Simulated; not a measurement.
## Charge transition levels of the H interstitial in AlGaN2, term by term

These are results of an electronic-structure code, DFT PBE, scalar-relativistic, plane waves, PAW, not measurements. Run with 420 eV cutoff, 2×2×2 k-mesh, Gaussian smearing of 0.01 eV, collinear spin in charge 0 alone.

Host crystal, relaxed:

```xyz
4
Lattice="3.1722 0.0000 0.0000 -1.5861 2.7472 0.0000 0.0000 0.0000 5.1428" Properties=species:S:1:pos:R:3 pbc="T T T"
Al    0.0000    0.0000    5.1392
Ga    1.5861    0.9157    2.5574
N     1.5861    0.9157    0.5743
N     0.0000    0.0000    3.2305
```

The H interstitial was set at (0.312, 0.625, 0.292) of the host cell, in a supercell of 36 sites (403 Å³), relaxed at fixed cell in each charge q. In charge +1 some atom moved by up to 0.9 Å, so the relaxed defect can differ in kind from the start: near the site, 2 N at 2.00 Å, 2 Ga at 2.07 Å, 1 N at 2.15 Å, 1 Ga at 2.21 Å, 1 Al at 2.28 Å became 2 N at 1.43 Å, 1 Al at 1.74 Å (charge +1). The host's Kohn–Sham gap is 2.69 eV and its static dielectric constant 9.7 (mean). For each charge: the supercell's free energy over the neutral one with q electrons exchanged at the valence band top, F(q) − F(0) + qE_v; the image-charge term; and the term that aligns the potential far from the defect with the host's.

```csv
q,F(q) − F(0) + qE_v (eV),image charge (eV),alignment (eV)
+1,-2.323,0.286,0.066
0,0.000,0.000,0.000
-1,1.405,0.286,-0.099
```

Problem. Add the terms and find the levels between neighbouring charges, ε(q/q′) = [A(q′) − A(q)]/(q − q′), with and without the two corrections.

Solution. A(q): -1.971 eV for +1, 0.000 eV for 0, 1.592 eV for -1.
| level | corrected (eV over E_v) | uncorrected (eV) |
| --- | --- | --- |
| (+1/0) | 1.97 | 2.32 |
| (0/-1) | 1.59 | 1.40 |

As a check, a point charge in a simple cubic cell of this volume has q²αe²/(2εL) = 0.285 q² eV (e² = 14.40 eV Å, α = 2.837, L = 7.39 Å); the shape of the real cell and the anisotropy of ε can change it somewhat. The term grows as q², so it pushes donor levels down and acceptor levels up. The program doubts the alignment for q = -1, so levels beside it are uncertain by about that term.

Problem. Which of these charges is lowest with the Fermi level at the valence band top, at mid-gap and at the conduction band bottom?

Solution. The line A(q) + qE_F that lies lowest gives the charge: +1 at E_F = 0.00 eV, +1 at E_F = 1.34 eV, -1 at E_F = 2.69 eV. The level (+1/0) lies above (0/-1), so charge 0 is never the lowest: a negative-U pattern, with a direct (+1/-1) level at 1.78 eV. Charges beyond those computed could lie lower near the band edges.

Problem. The neutral defect forms at 2.92 eV with atoms taken from and returned to the elements. What are the formation energies at those three Fermi levels, and what share of sites would hold the defect at 1200 K with E_F at mid-gap, if the host still stood at that temperature?

Solution. E_f = E_f(0) + A(q) + qE_F = 0.95, 2.29, 1.82 eV. In the dilute limit the share is exp(−E_f/k_BT) = exp(−2.291/0.1034) = 2.4×10⁻¹⁰, leaving out degeneracy and vibrational entropy. This is the H-rich limit; a poorer supply of H, or a competing compound of it, raises E_f. The small cell and the narrow Kohn–Sham gap leave errors of tenths of an eV or more, which change the share by orders of magnitude.

Cost: 8 of the runs behind this took 1.9 to 72 s of wall time each (median 16 s), on 1 to 4 threads of Intel Xeon 6975P-C (Granite Rapids), where recorded. Among them: PBE single point (36 atoms), 3.7 s on 4 threads; PBE relaxation (3 runs, 37 atoms), 28 to 72 s each on 4 threads. Launch command of the longest: `dft run input.yaml --threads 4 --pin off --max-ram 8192MiB --backend cpu --events-out ev --progress --plain --runs-dir out`. The times give a sense of scale, and aren't a controlled comparison. Some machines were shared, and the program was a development build.
